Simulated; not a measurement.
## Te$_{2}$Pd: what changed settings do

All trials start from this input:

```yaml
crystal:
  lattice:
    - [4.0700878408, 0.0, 0.0]
    - [-2.0350439204, 3.5247994658, 0.0]
    - [0.0, 0.0, 5.23308461]
  atoms:
    - { symbol: Te, position: [0.33333333, 0.66666667, 0.26109091] }
    - { symbol: Te, position: [0.66666667, 0.33333333, 0.73890909] }
    - { symbol: Pd, position: [0.0, 0.0, 0.0] }
basis:
  ecutwfc: 420
kpoints:
  mp_grid: { grid: [6, 6, 4] }
hamiltonian:
  xc: pbe
scf:
  occupations: { method: gaussian, width: 0.1 }
output:
  forces: true
  stress: true
  eigenvalues: true
```

Command:

```bash
dft run input.yaml --threads 1 --pin off --max-ram 1331MiB --backend cpu --events-out ev --progress --plain --runs-dir out
```

The run converges in 6 SCF iterations on 24 irreducible k-points: pressure 1.30 GPa, largest force 0.080 eV/Å, no gap.

These settings were drawn at random to show what each does; none of the numbers is a converged property of the crystal. Each trial's input is given as a difference from the reference's; energies are extrapolated to zero smearing where there is one, and pressure is positive in compression. Charged cells sit in a uniform background, and their pressures hang on that convention.

Question: Trial 1:

```diff
+total_charge: -0.1
-basis:
-  ecutwfc: 420
+basis: {}
 kpoints:
-  mp_grid: { grid: [6, 6, 4] }
+  mp_grid: { grid: [3, 3, 2] }
 hamiltonian:
-  xc: pbe
+  xc: blyp
 scf:
+  mixing: { algorithm: msr1, beta: 0.15 }
+  initial_density: { chi_scale: 0, normalization: atom }
+  max_iter: 63
```

What happens?

Answer: The run converges in 10 SCF iterations on 6 irreducible k-points: pressure 8.78 GPa (with the neutralising background of the charged cell), largest force 0.317 eV/Å, no gap. Forces of BLYP on these PAW sets can be off by 10 %.

Question: Trial 2:

```diff
 basis:
-  ecutwfc: 420
+  ecutwfc: 190
 kpoints:
-  mp_grid: { grid: [6, 6, 4] }
+  mp_grid: { kspacing: 0.47 }
 hamiltonian:
-  xc: pbe
+  xc: r2scan
```

What does the program give?

Answer: The run converges in 9 SCF iterations on 9 irreducible k-points: pressure -1.05 GPa (unreliable at so low a cutoff), largest force 0.460 eV/Å (unreliable too), no gap. It warns that the cutoff lies under the recommended one, 500 eV for these potentials.

Question: Trial 3:

```diff
-basis:
-  ecutwfc: 420
+basis: {}
 kpoints:
-  mp_grid: { grid: [6, 6, 4] }
+  mp_grid: { kspacing: 1.4 }
 scf:
-  occupations: { method: gaussian, width: 0.1 }
+  occupations: { method: tetrahedron_uncorrected }
```

What happens?

Answer: The run converges in 8 SCF iterations on 2 irreducible k-points: energy 106 meV per atom above the reference, pressure 3.04 GPa, largest force 0.641 eV/Å, no gap. It warns that the printed bands weren't solved further after the SCF.

Question: Trial 4:

```diff
 hamiltonian:
-  xc: pbe
+  xc: lda
```

How does this run end?

Answer: The run converges in 7 SCF iterations on 24 irreducible k-points: pressure -4.79 GPa, largest force 0.262 eV/Å, no gap.

Question: Trial 5:

```diff
 basis:
-  ecutwfc: 420
+  ecutwfc: "17 Ry"
 hamiltonian:
-  xc: pbe
+  xc: lda
```

What does the program give?

Answer: The run converges in 7 SCF iterations on 24 irreducible k-points: pressure -5.25 GPa (unreliable at so low a cutoff), largest force 0.350 eV/Å (unreliable too), no gap. It warns that the cutoff lies under the recommended one, 420 eV for these potentials.

Question: Trial 6:

```diff
 basis:
-  ecutwfc: 420
+  ecutwfc: 220
+  xc_grid: 1
 kpoints:
+  band_path: { path: [VBM, CBM], npoints: 5 }
```

What happens?

Answer: The run converges in 7 SCF iterations on 24 irreducible k-points: energy 4.15 eV per atom above the reference, pressure -0.20 GPa (unreliable at so low a cutoff), largest force 0.192 eV/Å (unreliable too), no gap. It warns that the cutoff lies under the recommended one, 420 eV for these potentials.

Question: Trial 7:

```diff
+total_charge: -0.5
 basis:
-  ecutwfc: 420
+  ecutwfc: 30
 kpoints:
-  mp_grid: { grid: [6, 6, 4] }
+  mp_grid: { grid: [3, 3, 2] }
 hamiltonian:
-  xc: pbe
+  xc: pbesol
 scf:
-  occupations: { method: gaussian, width: 0.1 }
+  occupations: { method: gaussian, width: 0.24 }
+  n_extra_bands: 3
+  mixing: { algorithm: broyden }
+  max_iter: 99
 output:
-  stress: true
+  stress: false
```

How does this run end?

Answer: The program refuses the input:

```text
Error: inconsistent input (scf.n_extra_bands, basis.ecutwfc, kpoints): n_bands = 29 exceeds the smallest per-k basis n_pw = 23 (k-point 0, counted from 0 among those solved) — raise basis.ecutwfc
```

Next try, with these keys changed back:

```diff
 basis:
-  ecutwfc: 30
+  ecutwfc: 420
```

The run converges in 9 SCF iterations on 6 irreducible k-points: largest force 0.088 eV/Å, no gap.

Question: Trial 8:

```diff
 crystal:
   atoms:
-    - { symbol: Te, position: [0.33333333, 0.66666667, 0.26109091] }
-    - { symbol: Te, position: [0.66666667, 0.33333333, 0.73890909] }
-    - { symbol: Pd, position: [0.0, 0.0, 0.0] }
+    - { symbol: Te, position: [0.2977599898, 0.60435888, 0.2712975132] }
+    - { symbol: Te, position: [0.7060654231, 0.3813182601, 0.7484349793] }
+    - { symbol: Pd, position: [0.0182237026, 0.0200068959, 0.0192261659] }
+total_charge: 0.1
 basis:
-  ecutwfc: 420
+  ecutwfc: 0
+  xc_grid: 1
 kpoints:
-  mp_grid: { grid: [6, 6, 4] }
+  mp_grid: { grid: [3, 3, 2] }
 hamiltonian:
-  xc: pbe
+  xc: revpbe
+  hubbard: { sites: [{ species: Xx, l: d, u_eff: 4.0 }] }
+  dispersion: d4
 scf:
-  occupations: { method: gaussian, width: 0.1 }
+  occupations: { method: fermi_dirac, width: 0.022 }
+  max_iter: 40
+magnetization:
+  spin_polarized: true
+  initial_magnetization: 5.0
+  spin_locking: { lock_magnetization: hard }
```

What happens?

Answer: The program refuses the input:

```text
Error: YAML parse error: error: line 18 column 12: hamiltonian.hubbard: `Xx` is not an element symbol (H … Og, case-exact)
```

Next try, with these keys changed back:

```diff
 hamiltonian:
-  hubbard: { sites: [{ species: Xx, l: d, u_eff: 4.0 }] }
```

The program refuses the input:

```text
Error: invalid value for `basis.ecutwfc`: must be finite and > 0; got 0 eV
```

Question: Trial 9:

```diff
 kpoints:
-  mp_grid: { grid: [6, 6, 4] }
+  mp_grid: { grid: [2, 5, 1] }
 scf:
-  occupations: { method: gaussian, width: 0.1 }
+  occupations: { method: tetrahedron_uncorrected }
+  lower_state_search: "on"
+  max_iter: 54
```

What happens?

Answer: The program refuses the input:

```text
Error: YAML parse error: error: line 18 column 3: unknown variant `on`, expected one of off, light, standard, full
```

Next try, with these keys changed back:

```diff
 scf:
-  lower_state_search: "on"
```

The run converges in 7 SCF iterations on 6 irreducible k-points: energy 45.5 meV per atom above the reference, pressure 2.17 GPa, largest force 0.074 eV/Å, no gap. It warns that the printed bands weren't solved further after the SCF; that the mesh lowers the symmetry.

Question: Trial 10 (volume scaled):

```diff
 crystal:
   lattice:
-    - [4.0700878408, 0.0, 0.0]
-    - [-2.0350439204, 3.5247994658, 0.0]
-    - [0.0, 0.0, 5.23308461]
+    - [4.2765128241, 0.0, 0.0]
+    - [-2.1382564121, 3.7035687453, 0.0]
+    - [0.0, 0.0, 5.4984939686]
 basis:
-  ecutwfc: 420
+  ecutwfc: 180
+  precision: f64
 scf:
+  lower_state_search: "off"
```

What happens?

Answer: The run converges in 9 SCF iterations on 24 irreducible k-points: energy 19.19 eV per atom above the reference, pressure -8.61 GPa (unreliable at so low a cutoff), largest force 0.883 eV/Å (unreliable too), no gap. It warns that the cutoff lies under the recommended one, 420 eV for these potentials.